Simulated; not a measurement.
# ZrS: single points about a listed cell

A set of self-consistent runs on ZrS under further strains and shifts, distortions that keep the symmetry, to map its energy surface near the listed cell.

Computed with an electronic-structure code (DFT PBE, scalar-relativistic, plane waves, PAW, unless a step's input says otherwise).

1 further run of the same task is left out (set aside as unsound or not needed).

## (1) The system as given

Symmetry: P4/nmm, No. 129, tetragonal system. Conventional cell: a = 3.550 Å, b = 3.550 Å, c = 6.310 Å, α = 90.00°, β = 90.00°, γ = 90.00°. Around Zr (site symmetry 4mm) lie 4 S at 2.62 Å. Around S (site symmetry 4mm) lie 4 Zr at 2.62 Å.

Coordinates:

```cif
data_structure
_symmetry_space_group_name_H-M 'P 1'
_symmetry_Int_Tables_number 1
_cell_length_a 3.5500
_cell_length_b 3.5500
_cell_length_c 6.3100
_cell_angle_alpha 90.000
_cell_angle_beta 90.000
_cell_angle_gamma 90.000
_cell_volume 79.52
loop_
_atom_site_label
_atom_site_type_symbol
_atom_site_fract_x
_atom_site_fract_y
_atom_site_fract_z
_atom_site_occupancy
Zr1 Zr 0.00000 0.50000 0.19000 1
Zr2 Zr 0.50000 0.00000 0.81000 1
S1 S 0.00000 0.50000 0.69000 1
S2 S 0.50000 0.00000 0.31000 1
```

The structure comes from the Crystallography Open Database.

## (2) A distortion that keeps the symmetry

The change: strain xx, yy, zz, yz, xz, xy = +3.1, +3.1, +0.1, +0.0, +0.0, +0.0 %; atoms moved by 0.25 Å root mean square, at most 0.35 Å.

input.yaml reads:

```yaml
crystal:
  lattice:
    - [3.65863, 0.0, 0.0]
    - [0.0, 3.65863, 0.0]
    - [0.0, 0.0, 6.313786]
  atoms:
    - { symbol: Zr, position: [0.0, 0.5, 0.1836340105] }
    - { symbol: Zr, position: [0.5, 0.0, 0.8163659895] }
    - { symbol: S, position: [0.0, 0.5, 0.6343321662] }
    - { symbol: S, position: [0.5, 0.0, 0.3656678338] }
basis:
  ecutwfc: 420
kpoints:
  mp_grid: { grid: [12, 12, 8] }
hamiltonian:
  xc: pbe
scf:
  occupations: { method: gaussian, width: 0.1 }
output:
  forces: true
  stress: true
  eigenvalues: true
```

Log, cut to the lines that bear on the results:

```text
Warning: RAYON_NUM_THREADS=1 ignored (pool sized by the plan → 1); use --threads N
[...]
Pseudopotentials: kind: paw
Pseudopotential: Zr, paw, valence charge 12, recommended cutoff 420 eV (normal), Zr.paw
Pseudopotential: S, paw, valence charge 6, recommended cutoff 420 eV (normal), S.paw
Functional definition: PBE
[...]
Crystal: 4 atoms, lattice volume = 84.514 Å³
Basis set: ecut = 420 eV, 1669 PW (Γ), exchange–correlation on 50×50×90 points (8 copies of the dense FFT grid, shifted against one another)
Bands: 22, of which v1, the nominal top of the filled ones, is band 18 counted from 1 (17 counted from 0)
Symmetry: 16 space group operations
Space group: P4/nmm (ITA 129), of the structure as read, at distance tolerance 4.4e-5 Å
k-points: 140 of 1152
[...]
SCF iter   1: F=—  HF=-10176.402958 eV  |F-HF|=—  |Δ(HF+E_count)|=         —  Δρ=3.88e-3  dr2=2.07e-2  ethr=1.77e-3  ⟨swp⟩=5.2  Hψ=12723  notcnv=0
[...]
SCF iter   6: F=-10176.402930 eV  HF=-10176.402930 eV  |F-HF|=9.02e-9  |Δ(HF+E_count)|=   1.62e-7  Δρ=9.69e-6  dr2=8.31e-8  ethr=2.78e-10  ⟨swp⟩=3.6  Hψ=13861  notcnv=0
[...]
SCF converged after 6 iterations
Free energy (F): -10176.402930 eV
[...]
E sigma→0 (E₀):  -10176.399598 eV
Entropy (-TS):   -0.006664 eV (-1.666 meV/atom)
Fermi energy:    11.213922 eV
[...]
--- Forces (eV/Å), atoms counted from 1 ---
  atom   1  Zr     0.00000000     0.00000000     1.22339983
  atom   2  Zr     0.00000000     0.00000000    -1.22339983
  atom   3  S      0.00000000     0.00000000     1.82730016
  atom   4  S      0.00000000     0.00000000    -1.82730016
[...]
--- Stress (GPa, compression-positive) ---
      -14.463714       0.000000       0.000000
        0.000000     -14.463714       0.000000
        0.000000       0.000000     -13.117966
  P = ⅓ Tr σ = -14.0151 GPa (-140.151 kbar)
--- Band table (eV; the first three rows and the last of 140) ---
  k-point 0: bands = ["-38.5033", "-38.4711", "-16.5483", "-16.4340", "-16.4340", "-16.3636", "-16.3437", "-16.3437", "-3.1696", "-1.2756", "5.8399", "7.6011", "7.6011", "8.1742", "9.4716", "9.7072", "9.7072", "10.5733", "10.9621", "11.3250", "12.5339", "12.5339"]
[...]
```

Wall time 6.3 s (1 thread of an x86-64 CPU, shared host); peak memory 0.51 GiB.

## (3) A change within the space group

Against the listed cell: strain xx, yy, zz, yz, xz, xy = -0.3, -0.3, +5.7, +0.0, +0.0, +0.0 %; atoms moved by 0.10 Å root mean square, at most 0.14 Å.

input.yaml reads:

```yaml
crystal:
  lattice:
    - [3.5410895, 0.0, 0.0]
    - [0.0, 3.5410895, 0.0]
    - [0.0, 0.0, 6.6727619]
  atoms:
    - { symbol: Zr, position: [0.0, 0.5, 0.1676617961] }
    - { symbol: Zr, position: [0.5, 0.0, 0.8323382039] }
    - { symbol: S, position: [0.0, 0.5, 0.6918204435] }
    - { symbol: S, position: [0.5, 0.0, 0.3081795565] }
basis:
  ecutwfc: 420
kpoints:
  mp_grid: { grid: [12, 12, 8] }
hamiltonian:
  xc: pbe
scf:
  occupations: { method: gaussian, width: 0.1 }
output:
  forces: true
  stress: true
  eigenvalues: true
  populations: true
```

Log, cut to the lines that bear on the results:

```text
Warning: RAYON_NUM_THREADS=1 ignored (pool sized by the plan → 1); use --threads N
[...]
[... 4 set-up lines as earlier in the session ...]
[...]
Crystal: 4 atoms, lattice volume = 83.672 Å³
Basis set: ecut = 420 eV, 1595 PW (Γ), exchange–correlation on 48×48×90 points (8 copies of the dense FFT grid, shifted against one another)
Bands: 22, of which v1, the nominal top of the filled ones, is band 18 counted from 1 (17 counted from 0)
[... 2 set-up lines as earlier in the session ...]
k-points: 140 of 1152
[...]
SCF iter   1: F=—  HF=-10177.176546 eV  |F-HF|=—  |Δ(HF+E_count)|=         —  Δρ=3.36e-3  dr2=4.28e-3  ethr=1.77e-3  ⟨swp⟩=5.2  Hψ=13520  notcnv=0
[...]
SCF converged after 6 iterations
Free energy (F): -10177.179103 eV
[...]
E sigma→0 (E₀):  -10177.174544 eV
Entropy (-TS):   -0.009118 eV (-2.280 meV/atom)
Fermi energy:    11.728185 eV
[...]
--- Forces (eV/Å), atoms counted from 1 ---
  atom   1  Zr     0.00000000     0.00000000     0.23751768
  atom   2  Zr     0.00000000     0.00000000    -0.23751768
  atom   3  S      0.00000000     0.00000000     0.59517717
  atom   4  S      0.00000000     0.00000000    -0.59517717
[...]
--- Stress (GPa, compression-positive) ---
       -8.207005       0.000000       0.000000
        0.000000      -8.207005       0.000000
        0.000000       0.000000      -8.751124
  P = ⅓ Tr σ = -8.3884 GPa (-83.884 kbar)
--- Band table (eV; the first three rows and the last of 140) ---
[... band rows left out ...]
[...]
--- Löwdin populations: 4 sites ---
  site symbol       q [e]
     0     Zr     11.5584
     1     Zr     11.5584
     2      S      6.3059
     3      S      6.3059
  spilling = 0.007540 (of n_electrons = 36.000000)
```

Run time: 7.6 s. Hardware: 1 thread of an x86-64 CPU, shared host; peak memory 0.5 GiB.

Site by site:

```tsv
atom	Löwdin electrons
Zr1	11.56
Zr2	11.56
S3	6.31
S4	6.31
```

The Löwdin counts miss 0.27 of the 36 electrons, which the atomic orbitals do not span, so they are no charges.

## (4) A distortion that keeps the symmetry

Against the listed cell: strain xx, yy, zz, yz, xz, xy = +5.4, +5.4, -0.6, +0.0, +0.0, +0.0 %; atoms moved by 0.15 Å root mean square, at most 0.19 Å.

input.yaml reads:

```yaml
crystal:
  lattice:
    - [3.741771, 0.0, 0.0]
    - [0.0, 3.741771, 0.0]
    - [0.0, 0.0, 6.2722662]
  atoms:
    - { symbol: Zr, position: [0.0, 0.5, 0.2042752066] }
    - { symbol: Zr, position: [0.5, 0.0, 0.7957247934] }
    - { symbol: S, position: [0.0, 0.5, 0.6595629411] }
    - { symbol: S, position: [0.5, 0.0, 0.3404370589] }
basis:
  ecutwfc: 420
kpoints:
  mp_grid: { grid: [12, 12, 8] }
hamiltonian:
  xc: pbe
scf:
  occupations: { method: gaussian, width: 0.1 }
output:
  forces: true
  stress: true
  eigenvalues: true
  populations: true
```

Log, cut to the lines that bear on the results:

```text
Warning: RAYON_NUM_THREADS=1 ignored (pool sized by the plan → 1); use --threads N
[...]
[... 4 set-up lines as earlier in the session ...]
[...]
Crystal: 4 atoms, lattice volume = 87.817 Å³
Basis set: ecut = 420 eV, 1725 PW (Γ), exchange–correlation on 54×54×90 points (8 copies of the dense FFT grid, shifted against one another)
Bands: 22, of which v1, the nominal top of the filled ones, is band 18 counted from 1 (17 counted from 0)
[... 2 set-up lines as earlier in the session ...]
k-points: 140 of 1152
[...]
SCF iter   1: F=—  HF=-10176.604914 eV  |F-HF|=—  |Δ(HF+E_count)|=         —  Δρ=3.46e-3  dr2=1.74e-2  ethr=1.77e-3  ⟨swp⟩=5.1  Hψ=12901  notcnv=0
[...]
SCF converged after 7 iterations
Free energy (F): -10176.604048 eV
[...]
E sigma→0 (E₀):  -10176.599589 eV
Entropy (-TS):   -0.008918 eV (-2.229 meV/atom)
Fermi energy:    11.073595 eV
[...]
--- Forces (eV/Å), atoms counted from 1 ---
  atom   1  Zr     0.00000000     0.00000000     0.05945469
  atom   2  Zr     0.00000000     0.00000000    -0.05945469
  atom   3  S      0.00000000     0.00000000     0.61034660
  atom   4  S      0.00000000     0.00000000    -0.61034660
[...]
--- Stress (GPa, compression-positive) ---
      -17.286026       0.000000       0.000000
        0.000000     -17.286026       0.000000
        0.000000       0.000000     -12.336091
  P = ⅓ Tr σ = -15.6360 GPa (-156.360 kbar)
--- Band table (eV; the first three rows and the last of 140) ---
[... band rows left out ...]
[...]
--- Löwdin populations: 4 sites ---
  site symbol       q [e]
     0     Zr     11.5141
     1     Zr     11.5141
     2      S      6.3505
     3      S      6.3505
  spilling = 0.007526 (of n_electrons = 36.000000)
```

It took 8.1 s on 1 thread of an x86-64 CPU, shared host; peak memory 0.51 GiB.

Per atom:

```tsv
atom	Löwdin electrons
Zr1	11.51
Zr2	11.51
S3	6.35
S4	6.35
```

The Löwdin counts miss 0.27 of the 36 electrons, which the atomic orbitals do not span, so they are no charges.

## (5) Results

| step | case | energy (meV/atom) | pressure (GPa) | largest force (eV/Å) | gap on the mesh (eV) |
| --- | --- | --- | --- | --- | --- |
| 2 | a distortion that keeps the symmetry | +0.0 | -14.0 | 1.83 | 0.00 |
| 3 | a change within the space group | -193.7 | -8.4 | 0.60 | 0.00 |
| 4 | a distortion that keeps the symmetry | -50.0 | -15.6 | 0.61 | 0.00 |

Energies are counted from step 2, with the smearing taken to zero. A gap of 0.00 means none on the mesh at this level.

**Reading.** Among the distorted cells of the listed formula and level the largest force, 1.83 eV/Å, comes in step 2, shared by 2 atoms. The distorted cells of the listed formula and level show no gap on the mesh.
